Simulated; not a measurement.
## CdO2: relaxation of cell and atoms with PBEsol+D4

CdO2:

```
Cd O
1.0
     3.47623    0.00000    0.00000
    -1.73811    3.01050    0.00000
     0.00000    0.00000    4.14808
Cd O
1 2
Direct
  0.00000 0.00000 0.00000
  0.33333 0.66667 0.24422
  0.66667 0.33333 0.75578
```

The cell comes from a database or a generator and needn't be the stable form of this composition.

| Quantity | Value |
| --- | --- |
| Program | unnamed code |
| Task | relaxation of cell and atoms |
| Functional | PBEsol |
| Dispersion | D4 |
| Potentials or basis | built-in PAW |
| Cutoff | 420 eV (not typed: the program's choice for these potentials) |
| k mesh | 9 × 9 × 7 |
| Occupations | fermi-dirac, width 0.05 eV |
| Spin | no spin polarisation |

```
Relaxed volume                         : 11.46 Å³/atom
Relaxed cell                           : a = 3.342 Å, b = 3.342 Å, c = 3.555 Å, α = 90.00°, β = 90.00°, γ = 120.00°
Space group after relaxing (to 0.05 Å) : P-3m1 (No. 164)
Energy gained by relaxing              : 131.4 meV/atom
Ionic steps                            : 10
Pressure after relaxing                : 0.0 GPa
Band gap on the k mesh                 : none (metal or under the smearing width)
```

The path:
| step | energy change (eV) | largest force (eV/Å) | volume (Å³) |
| --- | --- | --- | --- |
| 1 | 0.0000 | 0.3201 | 43.41 |
| 2 | -0.2688 | 0.0797 | 38.70 |
| 3 | -0.3779 | 0.1502 | 35.66 |
| 4 | -0.4035 | 0.0793 | 33.90 |
| 5 | -0.4055 | 0.0500 | 34.61 |
| 6 | -0.4060 | 0.0086 | 34.60 |
| 7 | -0.4059 | 0.0007 | 34.61 |
| 8 | -0.3938 | 0.0015 | 34.61 |
| 9 | -0.3954 | 0.0003 | 34.38 |
| 10 | -0.3943 | 0.0003 | 34.38 |

Final structure:
```xyz
3
Lattice="3.3417 0.0000 0.0000 -1.6709 2.8940 0.0000 0.0000 0.0000 3.5551" Properties=species:S:1:pos:R:3 pbc="T T T"
Cd    0.0000    0.0000    0.0000
O     0.0000    1.9293    1.0098
O     1.6709    0.9647    2.5453
```

Levels at points of the mesh, in eV from the Fermi level:
| k point | band 12 | band 13 | band 14 | band 15 | band 16 | band 17 | band 18 | band 19 | band 20 |
| --- | --- | --- | --- | --- | --- | --- | --- | --- | --- |
| (0.00, 0.00, 0.00) | -2.58 | -1.20 | -1.20 | -0.53 | -0.53 | -0.05 | 3.46 | 8.96 | 13.94 |

It took 34 s on 2 threads of Intel(R) Xeon(R) Processor @ 2.50GHz (Skylake/Cascade Lake), with other jobs on the host, peak memory 0.4 GiB.

Caveat: the volume moved by over 15 %; the plane-wave basis is chosen anew once the cell has moved, so the energies of steps on either side of that aren't comparable; the pressure holds a Pulay correction of +0.8 GPa for the finite cutoff; pairwise dispersion overbinds metals, which lowers pressure and volume; the PAW data sets come from PBE, with cores solved anew for the run's functional, which leaves a small shift of forces and pressure.
